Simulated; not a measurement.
**InSb: elastic constants from stress and strain**

```xyz
2
Lattice="0.0000 3.2391 3.2391 3.2391 0.0000 3.2391 3.2391 3.2391 0.0000" Properties=species:S:1:pos:R:3 pbc="T T T"
In    0.0000    0.0000    0.0000
Sb    4.8586    4.8586    4.8586
```

Atom numbers follow the list: In1, Sb2.

The cell is COD entry 9008853, as deposited and not checked against the literature; nothing was relaxed.

Spin–orbit coupling is left out, though it moves levels of the heavy atoms by tenths of an eV or more.

Method: DFT, PBEsol, all-electron LAPW, scalar-relativistic.

Sampling and basis: a Γ-centred 9×9×9 k mesh, Fermi–Dirac smearing of 0.05 eV, basis error target 0.25 meV/atom, no spin polarisation.

The unstrained cell is at 0.86 GPa. Large strains and very small stresses are left out. Each strain is applied once, with fractional coordinates held (clamped ions), and σ below is the change of stress, positive in tension. One finite strain gives stress–strain coefficients at this pressure with an error of the order of the strain times third-order constants, a few per cent for each per cent of strain. In a metal the k mesh adds noise of tens of per cent to soft shears.

Question: Estimate the stiffness probed by this change, and the stress that it gives: equal xy, yz and zx engineering shear strains of -1 %.

Answer: σxy = -0.50 GPa and γxy = 2εxy = -0.0100, so C44 (clamped ions) = σxy/γxy = 50 GPa.

Question: With equal xy, yz and zx engineering shear strains of +1 %, the run gives σxy = 0.47 GPa and γxy = 2εxy = 0.0100. Which stiffness follows?

Answer: C44 (clamped ions) = σxy/γxy = 47 GPa.

Question: The two estimates of C44 (clamped ions) differ. Why, and which value is best?

Answer: Finite strains add third-order terms, and in a metal the k mesh adds noise; two strains on one mesh can't tell these apart, so neither value is shown to be the better.

Cost: 3 timed runs behind this (inputs of 2 atoms) took 43 to 80 s of wall time each, on one thread of Arm Neoverse V2 or Intel Xeon Platinum 8488C (Sapphire Rapids). Launch command: `dft run input.yaml --threads 1 --pin off --max-ram 3072MiB --backend cpu --events-out ev --progress --plain --runs-dir out`. The hosts were shared with other jobs. The program was a development build.
